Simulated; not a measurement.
Ti under changes of volume

One of the cells (17.020 Å³/atom); the others are scaled copies at fixed shape and fractional positions:

```
CELL_PARAMETERS angstrom
4.56737 0.00000 0.00000
-2.28369 3.95546 0.00000
0.00000 0.00000 2.82624
ATOMIC_POSITIONS crystal
Ti 0.66667 0.33333 0.50000
Ti 0.33333 0.66667 0.50000
Ti 0.00000 0.00000 0.00000
```

This isn't the form of Ti at room conditions, which is hcp.

| Item | Value |
| --- | --- |
| Program | unnamed code |
| Functional | r2SCAN |
| Potentials or basis | all-electron LAPW, scalar-relativistic |
| Cutoff | 242 eV (chosen from the basis error) |
| Basis error allowed | 0.002 eV/atom |
| k mesh | 7 × 7 × 9 |
| Occupations | fermi-dirac, width 0.05 eV |
| Spin | no spin polarisation |

```csv
volume (Å³/atom),energy over the lowest point (meV/atom),pressure (GPa)
15.999,24.26,8.1
16.339,10.31,5.1
16.679,2.40,2.4
17.020,0.00,-0.1
17.360,2.63,-2.3
17.701,?,?
18.041,21.23,-6.3
```

Task: What does the run at 17.701 Å³/atom give?

Result: Energy over the lowest point 9.83 meV/atom; pressure -4.4 GPa.

Worked out: A Birch-Murnaghan fit of order 3 (a polynomial in V^(-2/3)) to the other rows has its minimum at 17.01 Å³/atom with B0 = V·E''(V) = 119 GPa and B' = 3.7 at fixed shape and positions, which overstates the stiffness. It gives 9.85 meV/atom at 17.701 Å³/atom, against the run's 9.83, and -dE/dV = -4.4 GPa, against -4.4.

Energies are extrapolated to zero smearing.

Time and hardware: 7 timed runs behind this (r2SCAN single point; inputs of 3 atoms) took 10 to 13 s of wall time each (median 11 s), on 2 threads of AMD EPYC 7R43 (Zen 3). Launch command: `dft run input.yaml --threads 2 --pin off --max-ram 6144MiB --backend cpu --events-out ev --progress --plain --runs-dir out`. The hosts were shared, and the program was a development build.
